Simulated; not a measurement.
## TiAu (Pm-3m), a sublattice moved along a line

These are results of an electronic-structure code, DFT PBEsol, scalar-relativistic, plane waves, PAW, not measurements. The runs took a 420 eV cutoff, a Γ-centred 14×14×14 mesh and Gaussian smearing (0.15 eV). Spin–orbit coupling is left out, which can shift energies with elements as heavy as these. No spin polarisation. Energies are free energies at this smearing, counted from the undisturbed cell; pressure is positive in compression.

Reference structure (as given, not relaxed at this level; it stands at -4.9 GPa, and it needn't be the usual structure):

```xyz
2
Lattice="3.2540 0.0000 0.0000 0.0000 3.2540 0.0000 0.0000 0.0000 3.2540" Properties=species:S:1:pos:R:3 pbc="T T T"
Ti    1.6270    1.6270    1.6270
Au    0.0000    0.0000    0.0000
```

Every Au atom is moved by x along the Cartesian unit vector (0.707, 0.707, 0.000); the cell and all other atoms stay fixed. The cell is metallic on the mesh throughout.

| x (Å) | ΔE (meV/cell) | force along x on the moved atoms (eV/Å) | pressure (GPa) |
| --- | --- | --- | --- |
| -0.5000 | 420.4 | 2.21 | 5.7 |
| -0.2500 | 83.2 | ? | ? |
| 0.0000 | 0.0 | 0.00 | -4.9 |
| 0.0625 | 4.7 | -0.15 | -4.7 |
| 0.1250 | 19.3 | -0.32 | -4.3 |
| 0.1875 | 44.9 | -0.51 | -3.5 |
| 0.3125 | 136.3 | -0.98 | -0.9 |
| 0.3750 | ? | ? | 0.9 |
| 0.4375 | 299.5 | -1.69 | 3.1 |

By symmetry 0.5000 repeats -0.5000, -0.3750 repeats 0.3750, 0.2500 repeats -0.2500, -0.1250 repeats 0.1250 in energy, with the opposite slope along the path.

(1) Give the withheld values.

Results:

(1) force along x on the moved atoms (eV/Å) at x (Å) = -0.2500: 0.73; pressure (GPa) at x (Å) = -0.2500: -2.4; ΔE (meV/cell) at x (Å) = 0.3750: 207.0; force along x on the moved atoms (eV/Å) at x (Å) = 0.3750: -1.29.

Time and hardware: 9 of the runs behind this (PBEsol single point; inputs of 2 atoms) took 5.3 to 28 s of wall time each (median 27 s), on one thread of Arm Neoverse V1. Launch command: `dft run input.yaml --threads 1 --pin off --max-ram 2560MiB --backend cpu --events-out ev --progress --plain --runs-dir out`. The hosts were shared with other jobs. The program was a development build.
